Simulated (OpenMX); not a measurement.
The system is ReSe2.

```
Re Se
1.0
     6.60650    0.00000    0.00000
    -3.25054    5.88107    0.00000
    -1.73319   -1.20207    6.38798
Re Se
4 8
Direct
  0.25260 0.69730 0.50570
  0.74740 0.30270 0.49430
  0.69620 0.69800 0.50630
  0.30380 0.30200 0.49370
  0.01070 0.87790 0.29110
  0.98930 0.12210 0.70890
  0.01700 0.63800 0.77800
  0.98300 0.36200 0.22200
  0.51250 0.64000 0.77720
  0.48750 0.36000 0.22280
  0.51070 0.87790 0.29110
  0.48930 0.12210 0.70890
```

| Item | Value |
| --- | --- |
| Program | OpenMX 3.8.5 |
| Task | single point |
| Functional | PBE |
| Potentials or basis | OpenMX 2013 PBE set, Re7.0-s3p2d2f1, Se7.0-s3p2d2, grid cutoff 400 Ry |
| k mesh | 5 × 5 × 5 |
| Occupations | fermi-dirac, width 0.05 eV |
| Spin | no spin polarisation |

On this cell: pressure 8.1 GPa; largest force 3.393 eV/Å; band gap on the k mesh 0.72 eV, indirect (least direct gap 0.88 eV).

The same run follows on a disturbed copy (atoms moved at random, drawn with an rms of 0.05 Å):

```
CELL_PARAMETERS angstrom
6.60650 0.00000 0.00000
-3.25054 5.88107 0.00000
-1.73319 -1.20207 6.38798
ATOMIC_POSITIONS crystal
Re 0.24824 0.69287 0.50503
Re 0.75335 0.30344 0.49007
Re 0.69173 0.69096 0.50401
Re 0.30359 0.29688 0.48793
Se 0.02137 0.88677 0.29351
Se 0.99010 0.12521 0.71191
Se 0.01128 0.64007 0.78121
Se 0.98856 0.37301 0.22836
Se 0.51404 0.64491 0.77812
Se 0.47360 0.35822 0.22256
Se 0.50541 0.87565 0.28928
Se 0.48493 0.11496 0.70047
```

Task: What does the disturbed cell give?

Result: The energy moves by +27.9 meV/atom; pressure 9.1 GPa; largest force 4.432 eV/Å; band gap on the k mesh 0.74 eV, indirect (least direct gap 0.86 eV).

Forces on the atoms (eV/Å):
```
Re  -1.337  0.012 -0.036
Re   0.062  0.778  1.070
Re   1.623  2.272  0.348
Re  -3.069 -0.636  2.345
Se  -0.370 -1.458 -0.158
Se   0.111  0.242 -0.734
Se   0.049  0.372 -1.024
Se   0.280 -1.495 -0.842
Se   0.771 -1.486  2.743
Se   1.180  1.131 -4.119
Se   0.054  1.483 -1.764
Se   0.635 -1.225  2.168
```

Caveats: spin-orbit coupling is left out, which moves the levels of the heavy elements; an odd mesh through Γ misses points on the zone boundary, where band edges often lie; the basis of atomic orbitals isn't converged, which shifts pressures, moduli and gaps; forces of over 1 eV/Å show positions far from the minimum, so gaps and moduli don't describe the material at rest (some runs).

Two timed runs behind this (PBE single point; inputs of 12 atoms) took 12 min of wall time each, on one thread of Arm Neoverse V2. Launch command: `openmx ReSe2.dat -nt 1 > ReSe2.std`. The hosts were shared, so the times are rough.
